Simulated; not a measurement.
BiF3: levels and charges under dearer methods

A database entry relaxed whole under r2SCAN at zero pressure (Pnma, No. 62):

```xyz
16
Lattice="6.5552 0.0000 0.0000 0.0000 7.0525 0.0000 0.0000 0.0000 4.8097" Properties=species:S:1:pos:R:3 pbc="T T T"
Bi    2.3791    1.7631    0.1733
Bi    0.8986    5.2894    2.5781
Bi    5.6567    1.7631    2.2316
Bi    4.1762    5.2894    4.6364
F     1.0761    0.4194    1.7299
F     2.2015    6.6331    4.1347
F     4.3537    3.1069    0.6750
F     5.4792    3.9456    3.0798
F     5.4792    6.6331    3.0798
F     4.3537    0.4194    0.6750
F     2.2015    3.9456    4.1347
F     1.0761    3.1069    1.7299
F     3.5155    1.7631    2.9981
F     6.3174    5.2894    0.5933
F     0.2378    1.7631    4.2164
F     3.0398    5.2894    1.8115
```

Its volume is 13.90 Å³ an atom, -0.2 % against the entry's 13.93, a cell as deposited in COD (1977).

Single points on this cell with plane-wave PAW DFT (r2SCAN 500 eV, hybrids 420 eV; fermi-dirac occupations of width 0.020 eV; no moments): r2SCAN on a 4×4×6 Γ-centred mesh; r2SCAN with spin-orbit coupling on a 2×2×2 Γ-centred mesh; HSE06 on a 4×2×4 Γ-centred mesh; PBE0 on a 4×2×4 Γ-centred mesh.

Question: How do gap, pressure and charges move from level to level?

Answer: The runs give:

```csv
level,"gap (eV), or kind",pressure (GPa),Bader charge of Bi (e),Bader charge of F (e)
r2SCAN,5.33,0.0,+2.31,-0.77
r2SCAN with spin-orbit coupling,4.28,0.1,+2.27,-0.76
HSE06,its mesh misses the band edges,0.5,+2.35,-0.78
PBE0,its mesh misses the band edges,0.4,+2.35,-0.78
```

Under r2SCAN the gap is 5.33 eV, over mesh and band path. Spin-orbit coupling moves the r2SCAN gap by -1.05 eV. The charge on Bi goes from +2.31 to +2.35 e under HSE06.

Caveats: the relaxation kept the start's symmetry; hybrid pressures are good to a few tenths of a GPa; pressure is positive in compression.

Run times: 5 timed runs behind this (inputs of 16 atoms) needed 46 s to 3.3 min of wall time each (median 1.8 min), on 6 threads of Intel Xeon Platinum 8488C (Sapphire Rapids). Launch command: `dft run input.yaml --threads 6 --pin off --max-ram 14336MiB --backend cpu --events-out ev --progress --plain --runs-dir out`. The hosts were shared with other jobs. The program was a development build.
